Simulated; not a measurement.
**H₂O on several surfaces: where does it stick?**

Plane-wave DFT, PBE+D3(BJ), scalar-relativistic PAW potentials, cutoff 420 eV, no spin-orbit coupling; no spin polarisation. One H₂O on the relaxed slab of each surface, relaxed from 2 to 3 starts; the lowest end is kept. E_ads counts from the clean slab and the free molecule, negative is bound, no zero-point or thermal terms.

```tsv
surface	area per molecule (Å²)	slab thickness (Å)
CoSi₂ (Fm-3m)(111), top plane Si	49	4.6
TiC (Fm-3m)(111), top plane Ti	32	6.2
W (Im-3m)(110), top plane W	28	4.5
```

Task: Order the surfaces by binding, and say what becomes of the molecule.

Result:
```csv
surface,E_ads (eV),ends as,lowest atom over the slab (Å)
"TiC (Fm-3m)(111), top plane Ti",-1.11,one piece,1.66
"W (Im-3m)(110), top plane W",-0.75,one piece,2.32
"CoSi₂ (Fm-3m)(111), top plane Si",-0.32,one piece,2.05
```

Task: What does that mean for selective growth or etching at 400 K?

Result: Where it stays in one piece the residence time is τ = 10⁻¹³ s × exp(−E_ads/k_BT): TiC (Fm-3m)(111), top plane Ti 10^1 s, W (Im-3m)(110), top plane W 10^-4 s, CoSi₂ (Fm-3m)(111), top plane Si 10^-9 s. Times of over a second mean that it doesn't desorb within a process step: it stays, reacts or is displaced. The spread of 0.79 eV between the strongest and the weakest surface is 23 k_BT, which favours TiC (Fm-3m)(111), top plane Ti. Selectivity in a process also hangs on barriers, coverage, defects and the groups that really cover the surface; few starts were tried, so lower ends can exist.

Spin-orbit coupling, left out, matters for the members with heavy elements. Spin was left out for CoSi₂ (Fm-3m)(111), top plane Si, where a magnetic state may lie lower. Slabs are thin, meshes coarse (errors of a tenth or two of an eV), and their faces ideal or simply closed, not reconstructed as in a reactor.

Cost: about 230 core-minutes for the runs cited, on Intel Xeon Platinum 8488C (Sapphire Rapids), Arm Neoverse V2, Intel Xeon Platinum 8259CL (Skylake/Cascade Lake) (shared hosts).